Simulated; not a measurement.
The following input was run with an electronic-structure code.

```yaml
crystal:
  lattice:
    - [4.2300011007, 0.0, 0.0]
    - [-2.1150005504, 3.6632884113, 0.0]
    - [0.0, 0.0, 10.234]
  atoms:
    - { symbol: K, position: [0.0, 0.0, 0.0] }
    - { symbol: K, position: [0.0, 0.0, 0.5] }
    - { symbol: Zn, position: [0.3333333333, 0.6666666667, 0.75] }
    - { symbol: Zn, position: [0.6666666667, 0.3333333333, 0.25] }
    - { symbol: As, position: [0.3333333333, 0.6666666667, 0.25] }
    - { symbol: As, position: [0.6666666667, 0.3333333333, 0.75] }
basis:
  ecutwfc: 500
kpoints:
  mp_grid: { grid: [6, 6, 2] }
hamiltonian:
  xc: r2scan
scf:
  occupations: { method: gaussian, width: 0.1 }
output:
  forces: true
  stress: true
  eigenvalues: true
```

It can be run as
```bash
dft run input.yaml --threads 1 --pin off --backend cpu --events-out ev --progress --plain --runs-dir out  # memory cap (--max-ram) not shown
```

Computed with an electronic-structure code, DFT r2SCAN, scalar-relativistic, plane waves, PAW.

Abridged output:

```
Pseudopotentials: kind: paw
Pseudopotential: K, paw, valence charge 9, recommended cutoff 500 eV (meta_gga)
Pseudopotential: Zn, paw, valence charge 12, recommended cutoff 500 eV (meta_gga)
Pseudopotential: As, paw, valence charge 15, recommended cutoff 500 eV (meta_gga)
Functional definition: r2SCAN
Crystal: 6 atoms, lattice volume = 158.583 Å³
Basis set: ecut = 500 eV, 4051 PW (Γ), exchange–correlation on 128×128×300 points (64 copies of the dense FFT grid, shifted against one another)
Bands: 44, of which v1, the nominal top of the filled ones, is band 36 counted from 1 (35 counted from 0)
Symmetry: 24 space group operations
Space group: P63/mmc (ITA 194), of the structure as read, at distance tolerance 5.4e-5 Å
k-points: 14 of 72
Initial density: superposition of atomic densities (neutral atoms: chi_scale 0, normalization atom), corrected by the library's trained network
Initial wavefunctions: pseudopotential atomic-orbital guess
Functional: x = r2scan, c = r2scan; τ floored in thin density (d = 2e-4 eV/Å³)
SCF iter   1: F=—  HF=-19469.066863 eV  |F-HF|=—  |Δ(HF+E_count)|=         —  Δρ=1.05e-2  dr2=9.60e-2  dr2_τ=8.11e-3  ethr=1.77e-3  ⟨swp⟩=7.9  Hψ=2757  notcnv=0
SCF iter   2: F=—  HF=-19469.072605 eV  |F-HF|=—  |Δ(HF+E_count)|=   5.74e-3  Δρ=1.73e-3  dr2=3.60e-3  dr2_τ=4.30e-4  ethr=1.33e-4  ⟨swp⟩=2.0  Hψ=1040  notcnv=0  defer=49
SCF iter   3: F=—  HF=-19469.067650 eV  |F-HF|=—  |Δ(HF+E_count)|=   4.96e-3  Δρ=1.85e-3  dr2=3.75e-3  dr2_τ=2.84e-5  ethr=5.00e-6  ⟨swp⟩=2.0  Hψ=822  notcnv=0  defer=35
automatic band count: iteration 3 solves 43 bands in place of 44: the levels show a gap, and the empty bands left out lie too high to hold charge; the band table lists the bands solved (type scf.n_extra_bands for more)
SCF iter   4: F=—  HF=-19469.067149 eV  |F-HF|=—  |Δ(HF+E_count)|=   5.01e-4  Δρ=3.72e-4  dr2=3.14e-4  dr2_τ=4.57e-6  ethr=5.00e-6  ⟨swp⟩=2.3  Hψ=839  notcnv=0  defer=35
SCF iter   5: F=—  HF=-19469.067115 eV  |F-HF|=—  |Δ(HF+E_count)|=   3.34e-5  Δρ=1.68e-4  dr2=6.54e-5  dr2_τ=1.13e-6  ethr=4.37e-7  ⟨swp⟩=2.0  Hψ=1071  notcnv=0  defer=35
SCF iter   6: F=—  HF=-19469.067162 eV  |F-HF|=—  |Δ(HF+E_count)|=   4.64e-5  Δρ=4.49e-5  dr2=5.69e-6  dr2_τ=3.22e-7  ethr=9.08e-8  ⟨swp⟩=2.0  Hψ=866  notcnv=0  defer=35
SCF iter   7: F=—  HF=-19469.067163 eV  |F-HF|=—  |Δ(HF+E_count)|=   1.20e-6  Δρ=1.63e-5  dr2=2.16e-7  dr2_τ=7.43e-9  ethr=7.90e-9  ⟨swp⟩=2.0  Hψ=815  notcnv=0  defer=35
SCF iter   8: F=-19469.067163 eV  HF=-19469.067163 eV  |F-HF|=4.06e-9  |Δ(HF+E_count)|=   2.01e-7  Δρ=1.89e-6  dr2=5.97e-9  dr2_τ=3.85e-10  ethr=1.39e-10  ⟨swp⟩=9.3  Hψ=2532  notcnv=0
SCF 1 converged in 8 iterations: F = -19469.067163 eV  dr2 = 5.97e-9
SCF converged after 8 iterations
Free energy (F): -19469.067163 eV
Harris-Foulkes:  -19469.067163 eV  (|F-HF|=4.06e-9)
Internal energy: -19469.067163 eV  (E = F + TS)
E sigma→0 (E₀):  -19469.067163 eV
Fermi energy:    6.561129 eV
--- Per-component energies (eV) ---
  E_band       = -773.989448
  E_kinetic    = 975.698071
  E_local      = -9544.993911  (includes V_loc(G=0)·N_el)
  E_nonlocal   = -84.320623
  E_hartree    = 4457.819514
  E_xc         = -664.985889
  E_vxc        = -649.762394  (∫ρ·V_xc dr)
  E_paw        = -8966.747587  (= ΣΔE_a)
  E_vpaw       = -423.487990  (= ΣTr[D̂ρ^β])
  E_aug_tail   = -0.000122  (compensation charges beyond the density's cutoff)
  E_vtau       = 37.235646  (kinetic-family band-sum trace: ∫τ·v_τ [+ j·A + Jᵃ·Aᵃ] dr)
  E_ewald      = -5637.864193
  E_core_change = -3.672423  (= ΣΔE_core)
  E_smearing   =  0.000000  (= −TS)
--- Forces (eV/Å), atoms counted from 1 ---
  atom   1  K      0.00000000     0.00000000     0.00000000
  atom   2  K      0.00000000     0.00000000     0.00000000
  atom   3  Zn     0.00000000     0.00000000     0.00000000
  atom   4  Zn     0.00000000     0.00000000     0.00000000
  atom   5  As     0.00000000     0.00000000     0.00000000
  atom   6  As     0.00000000     0.00000000     0.00000000
--- Stress (GPa, compression-positive) ---
       -0.656526       0.000000       0.000000
        0.000000      -0.656526       0.000000
        0.000000       0.000000      -0.035361
  P = ⅓ Tr σ = -0.4495 GPa (-4.495 kbar)
--- Band table (eV; the first three rows and the last of 14) ---
  k-point 0: bands = ["-29.0561", "-29.0561", "-29.0561", "-29.0561", "-29.0163", "-29.0163", "-29.0163", "-29.0163", "-29.0118", "-29.0117", "-25.6178", "-25.6172", "-8.4447", "-8.3419", "-8.3159", "-8.3159", "-8.3137", "-8.3137", "-5.1739", "-4.9302", "-1.1451", "-1.1451", "-1.1402", "-1.1402", "-0.9330", "-0.9330", "-0.9279", "-0.9279", "-0.8879", "-0.8427", "3.1504", "4.5068", "6.0211", "6.0211", "6.1532", "6.1532", "6.9607", "7.4923", "8.7564", "10.7401", "10.7401", "10.8494", "11.5519"]
  k-point 1: bands = ["-29.0561", "-29.0561", "-29.0561", "-29.0561", "-29.0163", "-29.0163", "-29.0163", "-29.0163", "-29.0117", "-29.0117", "-25.6175", "-25.6175", "-8.3946", "-8.3946", "-8.3148", "-8.3148", "-8.3148", "-8.3148", "-5.0522", "-5.0522", "-1.1426", "-1.1426", "-1.1426", "-1.1426", "-0.9304", "-0.9304", "-0.9304", "-0.9304", "-0.8673", "-0.8673", "3.7120", "3.7120", "6.0853", "6.0853", "6.0853", "6.0853", "7.4011", "7.4011", "9.5798", "9.5798", "11.0586", "11.0586", "11.0586"]
  k-point 2: bands = ["-29.0562", "-29.0562", "-29.0559", "-29.0559", "-29.0164", "-29.0164", "-29.0163", "-29.0163", "-29.0116", "-29.0116", "-25.6150", "-25.6144", "-8.4174", "-8.3651", "-8.3553", "-8.3329", "-8.3253", "-8.3229", "-4.9757", "-4.7991", "-1.1403", "-1.1395", "-1.1019", "-1.0979", "-0.9519", "-0.9488", "-0.9347", "-0.9302", "-0.8627", "-0.8203", "3.4971", "4.1260", "4.1736", "4.6638", "5.5880", "5.6378", "8.1035", "8.7915", "9.5023", "10.2014", "10.7731", "11.1066", "11.3509"]
  k-point 13: bands = ["-29.0560", "-29.0560", "-29.0559", "-29.0559", "-29.0165", "-29.0165", "-29.0165", "-29.0165", "-29.0111", "-29.0111", "-25.6049", "-25.6049", "-8.4368", "-8.4368", "-8.4307", "-8.4307", "-8.3149", "-8.3149", "-4.1830", "-4.1830", "-1.0770", "-1.0770", "-1.0020", "-1.0020", "-0.9508", "-0.9508", "-0.9397", "-0.9397", "-0.5019", "-0.5019", "1.3313", "1.3313", "3.0694", "3.0694", "5.4177", "5.4177", "8.0024", "8.0024", "11.2525", "11.2525", "11.9340", "11.9340", "12.0104"]
```

The run converged.

The k mesh is coarse.

Cost: the r2SCAN single point behind this (6 atoms in its input) took 16 s (wall time) on one thread (processor not recorded). The program was a development build.
